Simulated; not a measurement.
Write the native input for the program that does the following.

```yaml
Task: single point
Functional: PBE
Potentials_or_basis: built-in PAW
Cutoff: "420 eV (not typed: the program's choice for these potentials)"
k_mesh: 11 × 11 × 11
Occupations: fermi-dirac, width 0.05 eV
Spin: no spin polarisation
```

The system is LiTiO2.

```
Ti O Li
1.0
     1.45822    0.84190    5.01179
    -1.45822    0.84190    5.01179
     0.00000   -1.68380    5.01179
Ti O Li
1 2 1
Direct
  0.99627 0.98321 0.01679
  0.74885 0.76390 0.72337
  0.25905 0.26109 0.24184
  0.48999 0.50443 0.50875
```

The cell comes from a database or a generator and needn't be the stable form of this composition.

The cell isn't the ideal one: atoms moved at random, drawn with an rms of 0.05 Å.

These files were run (other wordings do the same):

input.yaml

```yaml
crystal:
  lattice:
    - [1.458215991, 0.8419013949, 5.011788841]
    - [-1.458215991, 0.8419013949, 5.011788841]
    - [0.0, -1.6838027899, 5.011788841]
  atoms:
    - { symbol: Ti, position: [-0.003733, -0.016785, 0.016794] }
    - { symbol: O, position: [0.748849, 0.763903, 0.723365] }
    - { symbol: O, position: [0.259049, 0.261088, 0.241841] }
    - { symbol: Li, position: [0.489985, 0.50443, 0.508751] }
hamiltonian:
  xc: pbe
  pseudopotentials: { kind: paw }
kpoints:
  mp_grid: { grid: [11, 11, 11] }
scf:
  occupations: { method: fermi_dirac, width: 0.05 }
output:
  forces: true
  stress: true
  eigenvalues: true
```

Potentials or basis: built-in PAW.

The run is started by

```sh
$ dft run input.yaml --threads 2 --pin off --max-ram 5120MiB --backend cpu --events-out ev --progress --plain --runs-dir out
```

It gave:

```
Pressure               : 0.2 GPa
Largest force          : 1.048 eV/Å
Band gap on the k mesh : none (metal or under the smearing width)
```

Caveat: the pressure holds a Pulay correction of +0.6 GPa for the finite cutoff; an odd number of electrons without spin polarisation forces a metal; a magnetic or distorted state may lie lower; semilocal functionals often make such compounds metallic where correlation or magnetic order opens a gap, which also shifts bond lengths.

Run time: 19 s on 2 threads of Intel(R) Xeon(R) Processor @ 2.70GHz, with other jobs on the host, peak memory 0.74 GiB.
